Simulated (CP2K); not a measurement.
TaN:

```
CELL_PARAMETERS angstrom
5.18500 0.00000 0.00000
-2.59250 4.49034 0.00000
0.00000 0.00000 2.90800
ATOMIC_POSITIONS crystal
Ta 0.01824 0.87068 0.02646
Ta 0.53686 0.84505 0.55472
Ta 0.63321 0.37848 0.39035
N 0.40205 0.92496 0.89132
N 0.48420 0.50549 0.07476
N 0.92543 0.47533 0.06239
```

The cell isn't the ideal one: all atoms moved at random.

Base run:

```yaml
Program: CP2K 2026.2
Functional: revPBE
Dispersion: D3(BJ)+ATM
Potentials_or_basis: POTENTIAL_UZH Ta GTH-PBE-q13, N GTH-PBE-q5; DZVP-MOLOPT-PBE-GTH basis
Density_cutoff: 6123 eV
k_mesh: 6 × 6 × 9
Occupations: fermi-dirac, width 0.05 eV
Spin: no spin polarisation
```

Its results: band gap on the k mesh none (metal or under the smearing width); pressure 136.1 GPa; largest force 45.764 eV/Å.

Task: After a change of settings the same cell gave: band gap on the k mesh none (metal or under the smearing width); pressure 147.3 GPa; largest force 45.758 eV/Å. Which change was it?
A. dispersion from D3(BJ)+ATM to D3
B. dispersion from D3(BJ)+ATM to D3(BJ)
C. dispersion from D3(BJ)+ATM to none
D. dispersion from D3(BJ)+ATM to D4

Result: C.

Dispersion adds attraction, which lowers the pressure at fixed volume and, as a term added to the energy, leaves the levels alone.

Caveats: the pressure on the cell as given is tens of GPa; the potentials were made for another functional, which shifts forces and pressure; the basis of atomic orbitals isn't converged, which shifts pressures, moduli and gaps; pairwise dispersion overbinds metals, which lowers pressure and volume (some runs).

Cost: 5 timed runs behind this (inputs of 6 atoms) needed 2.6 to 3.4 min of wall time each (median 2.6 min), on one thread of Arm Neoverse V2. For example: revPBE single point, 2.6 min; revPBE+D3(BJ) single point, 2.6 min; revPBE+D3 single point, 2.6 min; revPBE+D4 single point, 2.6 min. Launch command: `OMP_NUM_THREADS=1 cp2k.psmp -i tan_scf.inp -o tan_scf.out`. Each time covers all that its run computed. The hosts were shared with other jobs, which can slow a run.
